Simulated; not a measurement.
Theory: DFT PBE, scalar-relativistic, plane waves, PAW. All cells share a 420 eV cutoff and Γ-centred k meshes spaced at most about 0.3 Å⁻¹ (2π included). No spin polarisation.

Temperature and zero-point effects are left out.

Compare these two cells of ZnSnO₃, each relaxed at this level.

A.

```
CELL_PARAMETERS angstrom
2.68581 1.55065 4.75938
-2.68581 1.55065 4.75938
0.00000 -3.10131 4.75938
ATOMIC_POSITIONS crystal
Zn 0.63364 0.63364 0.63364
Zn 0.36636 0.36636 0.36636
Sn 0.84983 0.84983 0.84983
Sn 0.15017 0.15017 0.15017
O 0.55453 0.94945 0.24022
O 0.94945 0.24022 0.55453
O 0.24022 0.55453 0.94945
O 0.44547 0.05055 0.75978
O 0.75978 0.44547 0.05055
O 0.05055 0.75978 0.44547
```

B.

```
CELL_PARAMETERS angstrom
2.67114 1.54219 4.73664
-2.67114 1.54219 4.73664
0.00000 -3.08437 4.73664
ATOMIC_POSITIONS crystal
Zn 0.28340 0.28340 0.28340
Zn 0.78340 0.78340 0.78340
Sn 0.00186 0.00186 0.00186
Sn 0.50186 0.50186 0.50186
O 0.89330 0.21338 0.60667
O 0.60667 0.89330 0.21338
O 0.21338 0.60667 0.89330
O 0.10666 0.71338 0.39330
O 0.71338 0.39330 0.10666
O 0.39330 0.10666 0.71338
```

Problem. Which arrangement of the elements on these sites is preferred, and by what margin?

Solution. B is lower, by 13 meV/atom. The two share one framework of sites and differ in which element sits where. A has the ilmenite type, space group R-3 (No. 148), 11.9 Å³/atom and a gap of 1.35 eV on its mesh; B has Zn and Sn ordered on corundum sites, space group R3c (No. 161), 11.7 Å³/atom and a gap of 1.10 eV. Counting O atoms around Sn and Zn (those within 1.25 times the shortest such distance or 1.15 times the sum of covalent radii; a plus sign parts nearer from farther groups), A and B both have Zn 3+3, Sn 6. Origin: A and B, each reached from a Materials Project cell. Shaken at random and relaxed again, B came back.

Kohn–Sham gaps at this level usually fall short of measured ones.
